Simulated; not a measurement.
YOF (P4/nmm) from a database structure, relaxed with r2SCAN in a plane-wave code: the symmetry is P4/nmm (No. 129, tetragonal); a = 3.833 Å, c = 5.450 Å in the conventional setting, 13.35 Å³ an atom. Around Y lie 4 O at 2.24 Å and 4 F at 2.48 Å; around O lie 4 Y at 2.24 Å; around F lie 4 Y at 2.48 Å. The primitive cell holds 6 atoms in 80.08 Å³. Calculated for a static, non-magnetic cell.

Computed values: HSE06 (4×4×4) gives a least gap of 6.64 eV and a least direct gap of 6.89 eV. PBEsol's static dielectric constant, on its own cell and averaged over directions, is 14.8.

Problem. What is the density?

Solution. The cell holds 2 Y, 2 O, 2 F: M = 2×88.906 + 2×15.999 + 2×18.998 = 247.81 u in V = 80.08 Å³. ρ = 1.66054 × M/V = 1.66054 × 247.81/80.08 = 5.139 g/cm³, for the static r2SCAN lattice.

Problem. At what wavelength does absorption set in by HSE06, excitons left aside?

Solution. λ = 1239.84 eV nm/E: 187 nm for the least gap, where it needs phonons and is weak, and 180 nm for direct transitions. That lies in the ultraviolet, so by this gap the crystal is transparent to visible light.

Problem. As a gate dielectric 4 nm thick, what equivalent oxide thickness and capacitance would it have, with 3.9 for amorphous SiO₂?

Solution. EOT = t × 3.9/κ = 4 × 3.9/14.8 = 1.05 nm; C/A = ε₀κ/t = 8.854 × 14.8/4 = 32.8 fF/µm². This takes the ideal crystal's mean κ, without interface layers; the tensor is anisotropic (9.8, 17.2, 17.2), so an oriented film differs.

The meshes of the hybrids are coarse, so their gaps aren't converged to the digits shown.

Wall times: PBE band structure (6 atoms), 1.7 s; PBE relaxation (6 atoms), 5.9 s; PBEsol relaxation (6 atoms), 6.4 s; r2SCAN relaxation (6 atoms), 9.9 s; PBEsol phonon run, 24 s; HSE06 single point (6 atoms), 33 s. They ran on 4 threads of AMD EPYC 9R45 (Zen 5). Launch command: `dft run input.yaml --threads 4 --pin off --max-ram 6451MiB --backend cpu --events-out ev --progress --plain --runs-dir out`. Each time covers all that its run computed. The hosts were shared with other jobs. The program was a development build.
